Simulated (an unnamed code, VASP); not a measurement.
# Two plane-wave programs on TlCl

INCAR

```
PREC = Accurate ; ENCUT = 600
EDIFF = 1E-6 ; ISMEAR = 0
SIGMA = 0.02 ; LREAL = F
LASPH = T ; NELM = 60
ALGO = Fast ; ISIF = 3
LWAVE = F ; LCHARG = F
GGA = PE ; IVDW = 12
IBRION = 2 ; NSW = 100
EDIFFG = -0.005
```

File KPOINTS:

```
Automatic mesh
0
Gamma
  8 8 8
```

POSCAR

```
TlCl
1.0
    0.0000000000      3.2195507644      3.2195507644
    3.2195507644      0.0000000000      3.2195507644
    3.2195507644      3.2195507644      0.0000000000
Tl Cl
1 1
Direct
    0.0000000000      0.0000000000      0.0000000000
    0.5000000000      0.5000000000      0.5000000000
```

Input for the unnamed code:

```yaml
crystal:
  lattice:
    - [0.0, 3.2195507644, 3.2195507644]
    - [3.2195507644, 0.0, 3.2195507644]
    - [3.2195507644, 3.2195507644, 0.0]
  atoms:
    - { symbol: Tl, position: [0.0, 0.0, 0.0] }
    - { symbol: Cl, position: [0.5, 0.5, 0.5] }
basis:
  ecutwfc: 420
kpoints:
  mp_grid: { grid: [8, 8, 8] }
hamiltonian:
  xc: pbe
  dispersion: d3bj
scf:
  occupations: { method: gaussian, width: 0.02 }
output:
  forces: true
  stress: true
  eigenvalues: true
relax:
  adjacent_minimum: "off"
  f_tol: 0.005
  max_steps: 80
  cell: { stress_tol: 0.05 }
```

The cell comes from a database or a generator and needn't be the stable form of this composition.

Alike in both runs: task relaxation of cell and atoms; functional PBE; dispersion D3(BJ); k mesh 8 × 8 × 8; occupations gaussian, width 0.02 eV; no spin polarisation.

|  | VASP | unnamed code |
| --- | --- | --- |
| version | VASP 6.6.1 | unnamed code |
| potentials or method | VASP PAW PBE potentials, release 64 (Tl_d, Cl) | scalar-relativistic, plane waves, PAW |
| plane-wave cutoff (eV) | 600 | 420 |
| valence electrons in the cell | 20 | 20 |

```tsv
	VASP	unnamed code	unnamed code less VASP
gap on the k mesh at the Fermi level, each at its own relaxed structure (eV)	2.46	2.46	-0.001
relaxed volume (Å³/atom)	33.69	33.76	+0.072
relaxed cell length with the largest relative difference (Å)	4.568	4.571	+0.0032
```

The unnamed code warned: «dispersion_switch_in_reach».

Caveats: spin-orbit coupling is left out, which as a rule narrows the gap of such compounds by several tenths of an eV. A k mesh can miss the band edges. Expect the measured gap to be larger: semilocal functionals such as PBE lack the derivative discontinuity.

How long it took:

|  | unnamed code | VASP |
| --- | --- | --- |
| wall time | 5.5 s | not given |
| run on | 1 thread | 1 core |
| processor | Arm Neoverse V1 | Intel Xeon Platinum 8175M (Skylake/Cascade Lake) |
| launch command | `dft run input.yaml --threads 1 --pin off --max-ram 2560MiB --backend cpu --events-out ev --progress --plain --runs-dir out` | `mpirun -np 1 vasp_std > vasp.out` |

Each time is that of a single run on a shared host, so it is rough. The unnamed code's time covers its whole relaxation, of 3 steps. The unnamed code was a development build.
